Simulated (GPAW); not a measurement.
# AlIr (Pm-3m) in GPAW: convergence with smearing width (eV)

Aim: find how far smearing width (eV) must go before the results for AlIr settle, at LDA. This setting moves, with any that are tied to it; all else stays.

All numbers are computed with GPAW 26.7.0; they aren't measurements. Logs are shortened: lines on timing, memory, paths and dates and some standing lists are left out, and cuts for length are marked. The log counts tension as positive stress, the text compression.

## (1) Starting point

It takes space group Pm-3m (No. 221, cubic). The conventional cell has a = 2.995 Å, b = 2.995 Å, c = 2.995 Å, α = 90.00°, β = 90.00°, γ = 90.00°. Ir (site symmetry m-3m) is surrounded by 8 Al at 2.59 Å. Al (site symmetry m-3m) has 8 Ir at 2.59 Å as nearest neighbours.

The cell comes from a database or a generator and needn't be the stable form of this composition.

## (2) With smearing width (eV) 0.5

The input, run.py:

```python
from ase.dft.bandgap import bandgap
from ase.io import read, write
from ase.units import GPa
from gpaw import GPAW, PW

atoms = read('POSCAR')

calc = GPAW(mode=PW(600),
            xc='LDA',
            kpts={'size': (9, 9, 9), 'gamma': True},
            occupations={'name': 'marzari-vanderbilt', 'width': 0.5},
            nbands=19,
            convergence={'density': 1e-05, 'energy': 1e-05},
            maxiter=100,
            txt='gpaw.txt')
atoms.calc = calc
energy = atoms.get_potential_energy()
forces = atoms.get_forces()
stress = atoms.get_stress()
calc.write('gs.gpw')
write('result.traj', atoms)
print(f'Energy: {energy:.6f} eV')
print('Forces (eV/A):')
print(forces.round(4))
print('Stress (GPa):', (stress / GPa).round(3))
print('Fermi level:', round(calc.get_fermi_level(), 4), 'eV')
print(f'Gap: {bandgap(calc)[0]:.4f} eV, direct: {bandgap(calc, direct=True)[0]:.4f} eV')
```

The input, POSCAR:

```
AlIr
1.0
    2.9945548500      0.0000000000      0.0000000000
    0.0000000000      2.9945548500      0.0000000000
    0.0000000000      0.0000000000      2.9945548500
Ir Al
1 1
Direct
    0.5000000000      0.5000000000      0.5000000000
    0.0000000000      0.0000000000      0.0000000000
```

Potentials or basis: the program's PAW data sets (release 1.2.1) made for this functional, pw.

Command:

```bash
$ OMP_NUM_THREADS=1 python run.py
```

gpaw.txt:

```text
__  _  _
 | _ |_)|_||  |
 |__||  | ||/\| - 26.7.0

Input parameters:
  mode=PW(ecut=600.0),
  convergence={'density': 1e-05, 'energy': 1e-05},
  kpts=MonkhorstPack(size=(9, 9, 9), gamma=True),
  maxiter=100,
  nbands=19,
  occupations=Occupations(name='marzari-vanderbilt', width=0.5),
  xc=XC(name='LDA')

Diagonalizing LCAO Hamiltonian
Converting LCAO to pw mode
   .------.
  /|      |
 * |      |
 | |  Ir  |
 | .------.
 |/      /
 Al-----*

Atoms  # Å, Bohr magnetons
|   | symbol |        x |        y |        z |    initial magnetic moments |
|---|--------|----------|----------|----------|-----------------------------|
| 0 |     Ir | 1.497277 | 1.497277 | 1.497277 | ( 0.0000,  0.0000,  0.0000) |
| 1 |     Al | 0.000000 | 0.000000 | 0.000000 | ( 0.0000,  0.0000,  0.0000) |

Unit cell  # Å
| periodic |        x |        y |        z |  lengths |    angles |
|----------|----------|----------|----------|----------|-----------|
|      yes | 2.994555 | 0.000000 | 0.000000 | 2.994555 | 90.000000 |
|      yes | 0.000000 | 2.994555 | 0.000000 | 2.994555 | 90.000000 |
|      yes | 0.000000 | 0.000000 | 2.994555 | 2.994555 | 90.000000 |

Number of symmetries: 48
Symmetry operations  # r_c * U_cc + t_c -> r_c
|    | kind |            matrix            |
|----|------|------------------------------|
|  0 |  E   |  1, 0, 0,  0, 1, 0,  0, 0, 1 |
|  1 |  σ   |  1, 0, 0,  0, 1, 0,  0, 0,-1 |
|  2 |  σ   |  1, 0, 0,  0, 0, 1,  0, 1, 0 |
|  3 |  C4  |  1, 0, 0,  0, 0, 1,  0,-1, 0 |
|  4 |  C4  |  1, 0, 0,  0, 0,-1,  0, 1, 0 |
|  5 |  σ   |  1, 0, 0,  0, 0,-1,  0,-1, 0 |
|  6 |  σ   |  1, 0, 0,  0,-1, 0,  0, 0, 1 |
|  7 |  C2  |  1, 0, 0,  0,-1, 0,  0, 0,-1 |
|  8 |  σ   |  0, 1, 0,  1, 0, 0,  0, 0, 1 |
|  9 |  C2  |  0, 1, 0,  1, 0, 0,  0, 0,-1 |
| 10 |  C3  |  0, 1, 0,  0, 0, 1,  1, 0, 0 |
| 11 |  S6  |  0, 1, 0,  0, 0, 1, -1, 0, 0 |
| 12 |  S6  |  0, 1, 0,  0, 0,-1,  1, 0, 0 |
| 13 |  C3  |  0, 1, 0,  0, 0,-1, -1, 0, 0 |
| 14 |  C4  |  0, 1, 0, -1, 0, 0,  0, 0, 1 |
| 15 |  S4  |  0, 1, 0, -1, 0, 0,  0, 0,-1 |
| 16 |  C3  |  0, 0, 1,  1, 0, 0,  0, 1, 0 |
| 17 |  S6  |  0, 0, 1,  1, 0, 0,  0,-1, 0 |
| 18 |  σ   |  0, 0, 1,  0, 1, 0,  1, 0, 0 |
| 19 |  C4  |  0, 0, 1,  0, 1, 0, -1, 0, 0 |
| 20 |  C2  |  0, 0, 1,  0,-1, 0,  1, 0, 0 |
| 21 |  S4  |  0, 0, 1,  0,-1, 0, -1, 0, 0 |
| 22 |  S6  |  0, 0, 1, -1, 0, 0,  0, 1, 0 |
| 23 |  C3  |  0, 0, 1, -1, 0, 0,  0,-1, 0 |
| 24 |  S6  |  0, 0,-1,  1, 0, 0,  0, 1, 0 |
| 25 |  C3  |  0, 0,-1,  1, 0, 0,  0,-1, 0 |
| 26 |  C4  |  0, 0,-1,  0, 1, 0,  1, 0, 0 |
| 27 |  σ   |  0, 0,-1,  0, 1, 0, -1, 0, 0 |
| 28 |  S4  |  0, 0,-1,  0,-1, 0,  1, 0, 0 |
| 29 |  C2  |  0, 0,-1,  0,-1, 0, -1, 0, 0 |
| 30 |  C3  |  0, 0,-1, -1, 0, 0,  0, 1, 0 |
| 31 |  S6  |  0, 0,-1, -1, 0, 0,  0,-1, 0 |
| 32 |  C4  |  0,-1, 0,  1, 0, 0,  0, 0, 1 |
| 33 |  S4  |  0,-1, 0,  1, 0, 0,  0, 0,-1 |
| 34 |  S6  |  0,-1, 0,  0, 0, 1,  1, 0, 0 |
| 35 |  C3  |  0,-1, 0,  0, 0, 1, -1, 0, 0 |
| 36 |  C3  |  0,-1, 0,  0, 0,-1,  1, 0, 0 |
| 37 |  S6  |  0,-1, 0,  0, 0,-1, -1, 0, 0 |
| 38 |  σ   |  0,-1, 0, -1, 0, 0,  0, 0, 1 |
| 39 |  C2  |  0,-1, 0, -1, 0, 0,  0, 0,-1 |
| 40 |  σ   | -1, 0, 0,  0, 1, 0,  0, 0, 1 |
| 41 |  C2  | -1, 0, 0,  0, 1, 0,  0, 0,-1 |
| 42 |  C2  | -1, 0, 0,  0, 0, 1,  0, 1, 0 |
| 43 |  S4  | -1, 0, 0,  0, 0, 1,  0,-1, 0 |
| 44 |  S4  | -1, 0, 0,  0, 0,-1,  0, 1, 0 |
| 45 |  C2  | -1, 0, 0,  0, 0,-1,  0,-1, 0 |
| 46 |  C2  | -1, 0, 0,  0,-1, 0,  0, 0, 1 |
| 47 |  i   | -1, 0, 0,  0,-1, 0,  0, 0,-1 |

BZ-sampling:
  Number of BZ points: 729
  Number of IBZ points: 35

  Monkhorst-Pack size: [9, 9, 9]
  Monkhorst-Pack shift: [0, 0, 0]

K-points  # in reciprocal-cell coordinates
|     |                                coordinates |     weight |
|-----|--------------------------------------------|------------|
|   0 | (  0.00000000,   0.00000000,   0.00000000) | 0.00137174 |
|   1 | (  0.11111111,   0.00000000,   0.00000000) | 0.00823045 |
|   2 | (  0.11111111,   0.11111111,   0.00000000) | 0.01646091 |
|   3 | (  0.11111111,   0.11111111,   0.11111111) | 0.01097394 |
|   4 | (  0.22222222,   0.00000000,   0.00000000) | 0.00823045 |
|   5 | (  0.22222222,   0.11111111,   0.00000000) | 0.03292181 |
|   6 | (  0.22222222,   0.11111111,   0.11111111) | 0.03292181 |
|   7 | (  0.22222222,   0.22222222,   0.00000000) | 0.01646091 |
|   8 | (  0.22222222,   0.22222222,   0.11111111) | 0.03292181 |
|   9 | (  0.22222222,   0.22222222,   0.22222222) | 0.01097394 |
| ... |                                            |            |
|  34 | (  0.44444444,   0.44444444,   0.44444444) | 0.01097394 |

Plane wave coefficients: 922
Cutoff: 600.0 eV

Spin-components: 1 (collinear spins)
Bands:           19
Projectors:      11
Spin-degeneracy: 2
Datatype:        complex128

Parallelization:
  kpt:    1
  domain: 1
  band:   1

Density:
  Valence electrons: 18.0
  Components: 1
  Grid points: [18 18 18]
  Charge: 0.0  # |e|

Potential:
  Grid points: [18 18 18]

species:
  Ir:
    name:    Iridium
    Z:       77.0
    valence: 15
    core:    62
    charge:  0.0  # [|e|]
    compensation charges:
      type: gauss
      rc: 0.40  # [Å]
      lmax: 2
    cutoffs:
      filter: 2.40  # [Å]
      core: 2.36  # [Å]
    projectors
    | kind |    occ | energy [eV] | rcut [Å] |
    |------|--------|-------------|----------|
    |   6s |  2.000 |      -6.559 |    1.296 |
    |   5p |  6.000 |     -54.966 |    1.328 |
    |   6p |  0.000 |      -1.355 |    1.328 |
    |   5d |  7.000 |      -7.377 |    1.286 |
    |    s |        |      20.652 |    1.296 |
    |    d |        |      19.835 |    1.286 |

    Using partial waves for Ir as LCAO basis

  Al:
    name:    Aluminium
    Z:       13.0
    valence: 3
    core:    10
    charge:  0.0  # [|e|]
    compensation charges:
      type: gauss
      rc: 0.34  # [Å]
      lmax: 2
    cutoffs:
      filter: 1.91  # [Å]
      core: 2.36  # [Å]
    projectors
    | kind |    occ | energy [eV] | rcut [Å] |
    |------|--------|-------------|----------|
    |   3s |  2.000 |      -7.830 |    1.085 |
    |   3p |  1.000 |      -2.783 |    1.085 |
    |    s |        |      19.382 |    1.085 |
    |    p |        |      24.428 |    1.085 |
    |    d |        |       0.000 |    1.085 |

    Using partial waves for Al as LCAO basis

Reference energy: -490790.659269  # eV

eigensolver:
  PPCG
  Converge bands: occupied
  niter=2

density mixing:
  MSR1-Mixer
  Pratt-step length: 0.05
  Maximum mixing coefficient: 0.75
  Old densities: 10
  SVD Regularization: 0.005
  Good broyden scale: 1.0
  Trust region scale: 1.0
  Backstep threshold: 4.0
  History deletion threshold: 6.0
  Fourier metric: weight=20.0, sigma=0.015

occupation numbers:
  Marzari-Vanderbilt:
    width: 0.5000  # eV

poisson solver:
  ecut: 4800.0  # eV

xc functional:
  name: None

convergence criteria:
- Maximum integral of absolute [dens]ity change: 1e-05 electrons / valence electron
- Maximum [total energy] change in last 3 cyles: 1e-05 eV / valence electron
- Maximum integral of absolute [eigenst]ate change: 4e-08 eV^2 / valence electron
maximum number of iterations: 100

SCF iterations
|iter     | |      energy | eigst |  dens |
|---------|-|-------------|-------|-------|
|iter:   1| |  -16.948933 | +0.36 |       |
|iter:   2| |  -16.943449 | -2.73 | -1.33 |
|iter:   3| |  -16.910326 | -2.46 | -1.37 |
|iter:   4| |  -16.915315 | -3.23 | -1.95 |
|iter:   5| |  -16.915966 | -4.18 | -2.53 |
|iter:   6| |  -16.915752 | -5.10 | -2.89 |
|iter:   7| |  -16.915752 | -7.11 | -4.03 |
|iter:   8| |  -16.915752c| -7.88c| -4.21 |
|iter:   9| |  -16.915752c| -9.02c| -5.38c|

Converged in 9 steps
Energy contributions relative to reference atoms: (reference = -490790.659269)

Energy contributions:
  Kinetic:          11.948381
  Coulomb:          -8.496424
  Zero:             -0.236305
  External:          0.000000
  Xc:              -20.130818
  Entropy:          -0.000585
  Spinorbit:         0.000000
  ----------------------------
  Free energy:     -16.915752
  Extrapolated:    -16.915752

dipole moment: (-5.132655, -5.132655, -5.132655)  # |e|*Ang

Fermi level: 12.255
Eigenvalues  # (at kpt = [0.000, 0.000, 0.000])
| band index |      eig [eV] | occ [0-2] |
|------------|---------------|-----------|
|          0 |       -37.188 |     2.000 |
|          1 |       -37.188 |     2.000 |
|          2 |       -37.188 |     2.000 |
|          3 |         0.184 |     2.000 |
|          4 |         6.589 |     2.000 |
|          5 |         6.589 |     2.000 |
|          6 |        10.657 |     2.001 |
|          7 |        10.657 |     2.001 |
|          8 |        10.657 |     2.001 |
|          9 |        16.623 |     0.000 |
|         10 |        16.623 |     0.000 |
|         11 |        16.623 |     0.000 |
|         12 |        22.345 |     0.000 |
|         13 |        22.345 |     0.000 |
|         14 |        23.816 |     0.000 |
|         15 |        30.783 |     0.000 |
|         16 |        30.783 |     0.000 |
|        ... |               |           |
|         18 |        32.798 |     0.000 |

No gap
No difference between direct/indirect transitions

Forces  # eV/Ang
|        x |        y |        z |
|----------|----------|----------|
| -0.00000 |  0.00000 |  0.00000 |  # Ir   0
| -0.00000 | -0.00000 | -0.00000 |  # Al   1

Stress tensor  # eV/Ang^3
|         x |         y |        z |
|-----------|-----------|----------|
|  0.036451 | -0.000000 | 0.000000 |
| -0.000000 |  0.036451 | 0.000000 |
|  0.000000 |  0.000000 | 0.036451 |

# Writing to gs.gpw (mode='')
```

It took 12 s on 1 thread of Arm Neoverse V1, shared host; peak memory 0.14 GiB.

Results:

- Free energy: -16.9158 eV
- Pressure: -5.8 GPa
- Band gap on the k mesh: none (metal or under the smearing width)

## (3) With smearing width (eV) 0.3

Changes to run.py since step 2:

```diff
@@ -10,3 +10,3 @@
             kpts={'size': (9, 9, 9), 'gamma': True},
-            occupations={'name': 'marzari-vanderbilt', 'width': 0.5},
+            occupations={'name': 'marzari-vanderbilt', 'width': 0.3},
             nbands=19,
```

POSCAR is that of step 2.

Potentials or basis: the program's PAW data sets (release 1.2.1) made for this functional, pw.

Command:

```bash
$ OMP_NUM_THREADS=1 python run.py
```

It took 12 s on 1 thread of Arm Neoverse V1, shared host; peak memory 0.14 GiB.

Results:

* Free energy: -16.9126 eV
* Pressure: -5.8 GPa
* Band gap on the k mesh: none (metal or under the smearing width)

## (4) With smearing width (eV) 0.2

Changes to run.py since step 3:

```diff
@@ -10,3 +10,3 @@
             kpts={'size': (9, 9, 9), 'gamma': True},
-            occupations={'name': 'marzari-vanderbilt', 'width': 0.3},
+            occupations={'name': 'marzari-vanderbilt', 'width': 0.2},
             nbands=19,
```

POSCAR is that of step 3.

Command:

```bash
$ OMP_NUM_THREADS=1 python run.py
```

Run time: 12 s. Hardware: 1 thread of Arm Neoverse V1, shared host; peak memory 0.14 GiB.

The run converged. Its results:

```yaml
Free_energy: -16.9096 eV
Pressure: -5.9 GPa
Band_gap_on_the_k_mesh: none (metal or under the smearing width)
```

## (5) With smearing width (eV) 0.15

Changes to run.py since step 4:

```diff
@@ -10,3 +10,3 @@
             kpts={'size': (9, 9, 9), 'gamma': True},
-            occupations={'name': 'marzari-vanderbilt', 'width': 0.2},
+            occupations={'name': 'marzari-vanderbilt', 'width': 0.15},
             nbands=19,
```

POSCAR is that of step 4.

Command:

```bash
$ OMP_NUM_THREADS=1 python run.py
```

It took 12 s on 1 thread of Arm Neoverse V1, shared host; peak memory 0.14 GiB.

It converged, with:

```
Free energy            : -16.9086 eV
Pressure               : -5.9 GPa
Band gap on the k mesh : none (metal or under the smearing width)
```

## (6) With smearing width (eV) 0.1

Changes to run.py since step 5:

```diff
@@ -10,3 +10,3 @@
             kpts={'size': (9, 9, 9), 'gamma': True},
-            occupations={'name': 'marzari-vanderbilt', 'width': 0.15},
+            occupations={'name': 'marzari-vanderbilt', 'width': 0.1},
             nbands=19,
```

POSCAR is that of step 5.

Potentials or basis: the program's PAW data sets (release 1.2.1) made for this functional, pw.

Command:

```bash
$ OMP_NUM_THREADS=1 python run.py
```

Run time: 12 s. Hardware: 1 thread of Arm Neoverse V1, shared host; peak memory 0.14 GiB.

The run converged. Its results:

* Free energy: -16.9080 eV
* Pressure: -5.9 GPa
* Band gap on the k mesh: none (metal or under the smearing width)

## (7) With smearing width (eV) 0.05

Changes to run.py since step 6:

```diff
@@ -10,3 +10,3 @@
             kpts={'size': (9, 9, 9), 'gamma': True},
-            occupations={'name': 'marzari-vanderbilt', 'width': 0.1},
+            occupations={'name': 'marzari-vanderbilt', 'width': 0.05},
             nbands=19,
```

POSCAR is that of step 6.

Command:

```bash
$ OMP_NUM_THREADS=1 python run.py
```

It took 12 s on 1 thread of Arm Neoverse V1, shared host; peak memory 0.14 GiB.

The run converged. Its results:

| Quantity | Value |
| --- | --- |
| Free energy | -16.9078 eV |
| Pressure | -6.0 GPa |
| Band gap on the k mesh | none (metal or under the smearing width) |

## (8) With smearing width (eV) 0.025

Changes to run.py since step 7:

```diff
@@ -10,3 +10,3 @@
             kpts={'size': (9, 9, 9), 'gamma': True},
-            occupations={'name': 'marzari-vanderbilt', 'width': 0.05},
+            occupations={'name': 'marzari-vanderbilt', 'width': 0.025},
             nbands=19,
```

POSCAR is that of step 7.

Command:

```bash
$ OMP_NUM_THREADS=1 python run.py
```

Run time: 13 s. Hardware: 1 thread of Arm Neoverse V1, shared host; peak memory 0.14 GiB.

The run converged. Its results:

```
Free energy            : -16.9078 eV
Pressure               : -5.9 GPa
Band gap on the k mesh : none (metal or under the smearing width)
```

## (9) With smearing width (eV) 0.01

Changes to run.py since step 8:

```diff
@@ -10,3 +10,3 @@
             kpts={'size': (9, 9, 9), 'gamma': True},
-            occupations={'name': 'marzari-vanderbilt', 'width': 0.025},
+            occupations={'name': 'marzari-vanderbilt', 'width': 0.01},
             nbands=19,
```

POSCAR is that of step 8.

Potentials or basis: the program's PAW data sets (release 1.2.1) made for this functional, pw.

Command:

```bash
$ OMP_NUM_THREADS=1 python run.py
```

It took 12 s on 1 thread of Arm Neoverse V1, shared host; peak memory 0.14 GiB.

Results (log left out):

| Quantity | Value |
| --- | --- |
| Free energy | -16.9078 eV |
| Pressure | -6.0 GPa |
| Band gap on the k mesh | none (metal or under the smearing width) |

## (10) The series at a glance

```
smearing width (eV)  energy less the tightest run, at zero smearing (meV/atom)  pressure (GPa)  SCF cycles  CPU time (s)  peak memory (GiB)
                0.5                                                      -3.97           -5.84           9            12               0.14
                0.3                                                      -2.38           -5.80          10            12               0.14
                0.2                                                      -0.91           -5.87          10            12               0.14
               0.15                                                      -0.40           -5.91           9            12               0.14
                0.1                                                      -0.08           -5.94          10            12               0.14
               0.05                                                       0.01           -5.96          10            12               0.14
              0.025                                                       0.00           -5.94          10            13               0.14
               0.01                                                       0.00           -5.96          10            12               0.14
```

Against the tightest run, the energy stays within 1 meV/atom from 0.2 on; the pressure stays within 0.1 GPa from 0.2 on. Narrower smearing needs a denser k mesh, so at a fixed mesh the narrowest width isn't the most accurate. The tightest run that finished is the yardstick and may itself not be fully converged.

Caveats: this smearing can pin the Fermi level at a band edge.
